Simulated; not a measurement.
## Equilibrium volume of TaC by functional

```yaml
crystal:
  lattice:
    - [0.00000, 2.22700, 2.22700]
    - [2.22700, 0.00000, 2.22700]
    - [2.22700, 2.22700, 0.00000]
  atoms:
    - { symbol: Ta, position: [0.00000, 0.00000, 0.00000] }
    - { symbol: C, position: [0.50000, 0.50000, 0.50000] }
```

The conventional cell has a = 4.454 Å, b = 4.454 Å, c = 4.454 Å, α = 90.00°, β = 90.00°, γ = 90.00°. Around Ta (atom 1) lie 6 C at 2.23 Å. C (atom 2) is surrounded by 6 Ta at 2.23 Å.

The cell is COD entry 9008731, as deposited and not checked against the literature; nothing was relaxed.

Spin polarisation is left out, and whether a magnetic state lies lower isn't shown here.

Spin–orbit coupling is left out, though it moves levels of the heavy atoms by tenths of an eV or more.

All-electron LAPW, scalar-relativistic.

Numerical set-up: a Γ-centred 16×16×16 k mesh, Fermi–Dirac smearing of 0.05 eV, basis error target 1 meV/atom, no spin polarisation.

With PBE, a Birch–Murnaghan fit over five volumes gives V0 = 11.20 Å³/atom, B0 = 321.4 GPa and B0′ = 4.16. At the listed cell (11.04 Å³/atom) the functionals give these pressures:

```csv
functional,P (GPa)
PBE,4.76
LDA,-9.40
PBEsol,-3.40
r²SCAN,1.75
```

Task: Taking the stiffness at this cell, B = B0 + B0′P = 341.1 GPa, to hold for all functionals, estimate each one's zero-pressure volume for this shape.

Result: Murnaghan's form from the cell, V0 = V (1 − B0′P/B)^(−1/B0′), gives LDA 10.76, PBEsol 10.94, r²SCAN 11.10 Å³/atom, against 11.20 for PBE; in length, LDA -1.3 %, PBEsol -0.8 %, r²SCAN -0.3 % from PBE. Each functional's own stiffness differs, by 20 to 30 % at times, and the shifts of volume are uncertain by as much.

Task: A second LDA run at V/V(cell) = 0.96 gives 4.69 GPa. Use both LDA points to improve its estimate.

Result: The mean modulus over that step is −ΔP/Δln V = 345 GPa. A Murnaghan curve with the same B0′ through both points has B0 = 356 GPa and V0 = 10.74 Å³/atom, which confirms the first estimate of 10.76.

Timing: 9 timed runs behind this (inputs of 2 atoms) needed 24 to 48 s of wall time each (median 29 s), on one thread (processor not recorded). The program was a development build.
